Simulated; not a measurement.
The system is SiS2.

```
CELL_PARAMETERS angstrom
-2.78200 4.77250 2.77600
2.78200 -4.77250 2.77600
2.78200 4.77250 -2.77600
ATOMIC_POSITIONS crystal
S 0.38180 0.70880 0.09060
S 0.61820 0.29120 0.90940
S 0.88180 0.79120 0.67300
S 0.11820 0.20880 0.32700
Si 0.25000 0.25000 0.00000
Si 0.75000 0.75000 0.00000
```

Base run:

```yaml
Program: an electronic-structure code
Functional: PBEsol
Potentials_or_basis: all-electron LAPW, scalar-relativistic
Cutoff: 251 eV (chosen from the basis error)
Basis_error_allowed: 0.002 eV/atom
k_mesh: 7 × 7 × 7
Occupations: fermi-dirac, width 0.05 eV
Spin: no spin polarisation
```

Its results: band gap on the k mesh 2.69 eV, indirect (least direct gap 3.08 eV); pressure 0.8 GPa; largest force 0.180 eV/Å.

Question: The run is repeated on the same cell with these changes: functional from PBEsol to r2SCAN. What comes out?

Answer: Band gap on the k mesh 3.17 eV, indirect (least direct gap 3.56 eV); pressure 0.6 GPa; largest force 0.017 eV/Å.

r2SCAN gives the wider gap, since meta-GGAs in the generalised Kohn-Sham scheme recover part of the derivative discontinuity.

A k mesh can miss the band edges.

Wall time of the runs with 6 atoms in the input: r2SCAN band structure, 86 s; PBEsol band structure, 96 s. They ran on 4 threads of Intel Xeon at 2.5 GHz (Skylake/Cascade Lake). The times give a sense of scale, and aren't a controlled comparison. The hosts were shared, and the program was a development build.
